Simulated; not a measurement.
**SrPb: the effect of target pressure**

Crystal: SrPb.

```
Pb Sr
1.0
     2.50900   -6.11500    0.00000
     2.50900    6.11500    0.00000
     0.00000    0.00000    4.64800
Pb Sr
2 2
Direct
  0.42200 0.57800 0.25000
  0.57800 0.42200 0.75000
  0.13200 0.86800 0.25000
  0.86800 0.13200 0.75000
```

Alike in all runs:

- Program: an electronic-structure code
- Task: relaxation of cell and atoms
- Functional: PBE
- Potentials or basis: built-in PAW
- Cutoff: 420 eV (not typed: the program's choice for these potentials)
- k mesh: 6 × 6 × 6
- Occupations: fermi-dirac, width 0.05 eV
- Spin: no spin polarisation

Each run relaxes the cell or the atoms first.

| target pressure | relaxed volume (Å³/atom) |
| --- | --- |
| 0 GPa | ? |
| 2 GPa | 35.17 |
| 5 GPa | 32.79 |
| 10 GPa | 30.07 |
| 20 GPa | 26.74 |
| 30 GPa | 24.61 |

Q: What does the run with target pressure 0 GPa give?

A: Relaxed volume 37.41 Å³/atom.

Worked out: In Murnaghan's law V^(-B') rises as a straight line in P. The other rows fit best with B' = 3.7, V0 = 37.30 Å³/atom and B0 = 30 GPa, which gives 37.30 Å³/atom at 0 GPa, against the run's 37.41.

Caveats: the plane-wave basis is chosen anew once the cell has moved, so the energies of steps on either side of that aren't comparable; the volume moved by over 15 % (some runs).

Cost: 6 timed runs behind this (PBE cell relaxation; inputs of 4 atoms) took 37 to 65 s of wall time each (median 49 s), on 2 threads of Arm Neoverse V2. Launch command: `dft run input.yaml --threads 2 --pin off --max-ram 5632MiB --backend cpu --events-out ev --progress --plain --runs-dir out`. The hosts were shared, and the program was a development build.
